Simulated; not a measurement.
## SrMgF₄: input and output

The input, for the program (plane waves, PAW):

```yaml
crystal:
  lattice:
    - [3.97772, 0.0, 0.0]
    - [1.98886, -7.318923, 0.0]
    - [0.0, 0.0, -5.696313]
  atoms:
    - { symbol: Sr, position: [0.34183, 0.31634, 0.95382] }
    - { symbol: Sr, position: [0.65817, 0.68366, 0.45382] }
    - { symbol: Mg, position: [0.9165, 0.167, 0.4052] }
    - { symbol: Mg, position: [0.0835, 0.833, 0.9052] }
    - { symbol: F, position: [0.8398, 0.3204, 0.687] }
    - { symbol: F, position: [0.1602, 0.6796, 0.187] }
    - { symbol: F, position: [0.0327, 0.9346, 0.5709] }
    - { symbol: F, position: [0.9673, 0.0654, 0.0709] }
    - { symbol: F, position: [0.7999, 0.4002, 0.2131] }
    - { symbol: F, position: [0.2001, 0.5998, 0.7131] }
    - { symbol: F, position: [0.4157, 0.1686, 0.387] }
    - { symbol: F, position: [0.5843, 0.8314, 0.887] }
  symmetry: { tolerance: 0.0003 }
kpoints:
  mp_grid: { grid: [7, 7, 5], shift: [0, 0, 0] }
  band_path:
    path:
      - [0.0, 0.0, 0.0]
      - [0.0, -0.5, 0.0]
      - [-0.4630781, -0.73153905, 0.0]
      - [-0.5369219, -0.26846095, 0.0]
      - [0.0, 0.0, 0.0]
      - [0.0, 0.0, 0.5]
      - [-0.5369219, -0.26846095, 0.5]
      - [-0.4630781, -0.73153905, 0.5]
      - [0.0, -0.5, 0.5]
      - [0.0, -0.5, 0.0]
      - [0.0, 0.0, 0.0]
    npoints: 6
magnetization:
  spin_polarized: false
scf:
  occupations: { method: fermi_dirac }
  lower_state_search: "off"
  max_iter: 200
hamiltonian:
  pseudopotentials: { kind: paw }
  xc: r2scan
basis:
  ecutwfc: 500
  fft_grid_basis: typed
output:
  forces: true
  stress: true
  eigenvalues: true
  bader: true
  populations: true
  elf: true
  write_potential: true
  volumetric_format: npy
  dos:
    e_range: [-12, 8]
    de: 0.05
    projected: { site_lists: { F: [F], Mg: [Mg], Sr: [Sr] } }
checkpoint:
  read: saved_state
```

The run starts from an earlier solution of this cell. 

Parts of the output:

```
SCF iter   1: F=-17466.0631 eV  Δρ=6.00e-4  dr2=2.32e-4  dr2_τ=3.76e-4
SCF iter   2: F=-17466.0632 eV  Δρ=3.15e-4  dr2=6.65e-5  dr2_τ=5.83e-5
SCF iter   3: F=-17466.0632 eV  Δρ=1.08e-4  dr2=1.36e-5  dr2_τ=3.07e-6
SCF iter   4: F=-17466.0632 eV  Δρ=2.61e-5  dr2=4.92e-7  dr2_τ=3.59e-7
SCF iter   5: F=-17466.0632 eV  Δρ=6.58e-6  dr2=4.50e-8  dr2_τ=1.77e-8
Free energy (F): -17466.0632 eV
Harris-Foulkes:  -17466.0632 eV  (|F-HF|=2.66e-8)
Internal energy: -17466.0632 eV  (E = F + TS)
E sigma→0 (E₀):  -17466.0632 eV
Fermi energy:    6.1393 eV
--- Per-component energies (eV) ---
  E_band       = -1211.4248
  E_kinetic    = 2316.8948
  E_local      = -9399.5219  (includes V_loc(G=0)·N_el)
  E_nonlocal   = 1175.2229
  E_hartree    = 3351.2435
  E_xc         = -1022.7497
  E_vxc        = -1375.4283  (∫ρ·V_xc dr)
  E_paw        = -7648.3857  (= ΣΔE_a)
  E_vpaw       = -725.1351  (= ΣTr[D̂ρ^β])
  E_aug_tail   = 0.0082  (compensation charges beyond the density's cutoff)
  E_vtau       = 94.0534  (kinetic-family band-sum trace: ∫τ·v_τ [+ j·A + Jᵃ·Aᵃ] dr)
  E_ewald      = -6238.1797
  E_core_change = -0.5956  (= ΣΔE_core)
  E_smearing   =  0.0000  (= −TS)
--- Forces (eV/Å), atoms counted from 1 ---
  atom   1  Sr     0.0000    -0.0186    -0.0995
  atom   2  Sr     0.0000     0.0186    -0.0995
  atom   3  Mg     0.0000    -0.0492     0.1078
  atom   4  Mg     0.0000     0.0492     0.1078
  atom   5  F      0.0000    -0.0296    -0.1062
  atom   6  F      0.0000     0.0296    -0.1062
  atom   7  F      0.0000     0.1582    -0.0605
  atom   8  F      0.0000    -0.1582    -0.0605
  atom   9  F      0.0000     0.0089     0.0345
  atom  10  F      0.0000    -0.0089     0.0345
  atom  11  F      0.0000    -0.0404     0.1239
  atom  12  F      0.0000     0.0404     0.1239
--- Stress (GPa, compression-positive) ---
       -3.0888       0.0000       0.0000
        0.0000      -2.3615       0.0000
        0.0000       0.0000      -3.2220
  P = ⅓ Tr σ = -2.8908 GPa (-28.908 kbar)
--- Löwdin populations: 12 sites ---
  site symbol       q [e]
     0     Sr      8.2230
     1     Sr      8.2230
     2     Mg      8.3327
     3     Mg      8.3327
     4      F      7.7964
     5      F      7.7964
     6      F      7.7934
     7      F      7.7934
     8      F      7.7945
     9      F      7.7945
    10      F      7.7976
    11      F      7.7976
  spilling = 0.0055 (of n_electrons = 96.0000)
```

Origin: a database entry at a rescaled volume.

Timing: the run behind this (12 atoms in its input) needed 4.6 min of wall time on one thread (processor not recorded). The program was a development build.
